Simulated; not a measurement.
Relax this structure to zero stress and force, keeping its symmetry:

```
Ag I
1.0
     4.58000    0.00000    0.00000
     0.00000    4.58000    0.00000
     0.00000    0.00000    6.00000
Ag I
2 2
Cartesian
  0.0000 0.0000 0.0000
  2.2900 2.2900 0.0000
  2.2900 0.0000 1.8000
  0.0000 2.2900 4.2000
```

The calculation used an electronic-structure code, DFT PBE+D3(BJ), scalar-relativistic, plane waves, PAW.

Settings: cutoff 420 eV, Γ-centred mesh 6×6×6 on the computed 4-atom cell, Gaussian smearing of 0.02 eV; no spin polarisation.

Problem. What does it relax to?

Solution. The volume decreases by 1.39 Å³/atom to 30.08 Å³/atom, and the energy falls by 8.5 meV/atom. Final structure:
```yaml
crystal:
  lattice:
    - [4.39090, 0.00000, 0.00000]
    - [0.00000, 4.39090, 0.00000]
    - [0.00000, 0.00000, 6.24010]
  atoms:
    - { symbol: Ag, position: [0.00000, 0.00000, 0.00000] }
    - { symbol: Ag, position: [0.50000, 0.50000, 0.00000] }
    - { symbol: I, position: [0.50000, 0.00000, 0.30019] }
    - { symbol: I, position: [0.00000, 0.50000, 0.69981] }
```

This form isn't the usual stable structure of the compound.

Cost: 1 run of about 0.85 core-minutes, on Intel Xeon 6975P-C (Granite Rapids) (shared hosts).